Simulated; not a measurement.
**Structures of HfGa2: which is lowest?**

Plane-wave DFT with scalar-relativistic PAW potentials, cutoff 420 eV, Γ-centred meshes chosen by cell and gap, Gaussian smearing with energies taken to zero width. Every cell was relaxed (cell and atoms) in a run of its own, within the symmetry of its start. Functional: PBE.

Relaxed structures (starts from databases or built by putting these elements on another compound's sites):
A. I4_1/amd, 12 atoms in the computed cell, a = 4.066 Å, c = 25.631 Å; sites (symmetry × multiplicity) Hf 2mm. × 8, Ga 2mm. × 8 + 2mm. × 8; start: database
B. R3m, 3 atoms in the computed cell, a = 3.118 Å, c = 20.238 Å; sites (symmetry × multiplicity) Hf 3m × 3, Ga 3m × 3 + 3m × 3; start: built
C. I4/mmm, 3 atoms in the computed cell, a = 3.789 Å, c = 8.038 Å; sites (symmetry × multiplicity) Hf 4/mmm × 2, Ga 4mm × 4; start: built
D. R-3m, 3 atoms in the computed cell, a = 3.145 Å, c = 19.678 Å; sites (symmetry × multiplicity) Hf -3m × 3, Ga 3m × 6; start: built
E. P6/mmm, 3 atoms in the computed cell, a = 4.128 Å, c = 3.587 Å; sites (symmetry × multiplicity) Hf 6/mmm × 1, Ga -6m2 × 2; start: built

Problem. Rank them by energy. Could pressure change the order?

Solution.
| structure | group | E − E(lowest) (meV/atom) | V (Å³/atom) | gap on mesh (eV) |
| --- | --- | --- | --- | --- |
| A | I4_1/amd | 0.0 | 17.66 | 0.00 |
| E | P6/mmm | 154 | 17.64 | 0.00 |
| D | R-3m | 253 | 18.72 | 0.00 |
| B | R3m | 290 | 18.93 | 0.00 |
| C | I4/mmm | 427 | 19.24 | 0.00 |

A is lowest, 154 meV/atom under E. The two lowest differ in volume by under 3 %, too little for a first-order estimate of what pressure does to that pair (other pairs aren't weighed here); with rigid cells even 3 % in favour of the higher one would need about 47 GPa. Other structures may lie lower than all of these, and vibrations aren't counted.

Spin-orbit coupling is left out, which matters for the bands of heavy elements.

Time and hardware: 5 timed runs behind this (PBE cell relaxation; inputs of 3 to 12 atoms) took 47 s to 7 min of wall time each (median 4.5 min), on 1 to 4 threads of Arm Neoverse V1 or Intel Xeon 6975P-C (Granite Rapids), where recorded. Some hosts were shared, and the program was a development build.
